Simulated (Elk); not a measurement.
An Elk run on YZn with settings drawn from a wide range, so not all are converged; totals and levels move with the basis, and no second program has checked them. Theory: DFT, LDA (Perdew-Zunger), all-electron APW+lo, Dirac cores, scalar-relativistic bands with second-variational spin-orbit coupling (Elk 11.2.3 with local patches). Elk's input is in atomic units.

Command: `OMP_NUM_THREADS=1 elk`

```
tasks
  0
  110
  115
  10

xctype
  2

rgkmax
  7

gmaxvr
  16

lmaxapw
  10

lmaxo
  6

lmaxi
  2

nrmtscf
  2

nempty
  8

epspot
  1e-05

epsengy
  0.0001

maxscl
  60

swidth
  0.001

stype
  3

lradstp
  4

mixtype
  3

hmaxvr
  4

tforce
  .true.

spinorb
  .true.

sppath
  './'

avec
  6.63650270929 0.00000000000 0.00000000000
  0.00000000000 6.63650270929 0.00000000000
  0.00000000000 0.00000000000 6.63650270929

atoms
  2
  'Y.in'
  1
  0.000000000000 0.000000000000 0.000000000000   0.000 0.000 0.000
  'Zn.in'
  1
  0.500000000000 0.500000000000 0.500000000000   0.000 0.000 0.000

ngridk
  5 5 5

wplot
  120 100 1
  -0.55 0.3
```

Muffin-tin radii in the species files: Y 2.60, Zn 2.40 bohr.

The cell comes from COD entry 1539459, which wasn't checked; take it as a given geometry. The listed cell was then made from it by scaling, straining or moving an atom.

Question: What does the run give?

Answer: It refused before any iteration.
```
Error(init0): requested spin-polarised run with spin-unpolarised
 exchange-correlation functional
```

Cost: the Elk run behind this (2 atoms in its input) lasted 0.02 s of wall time on one thread (processor not recorded).
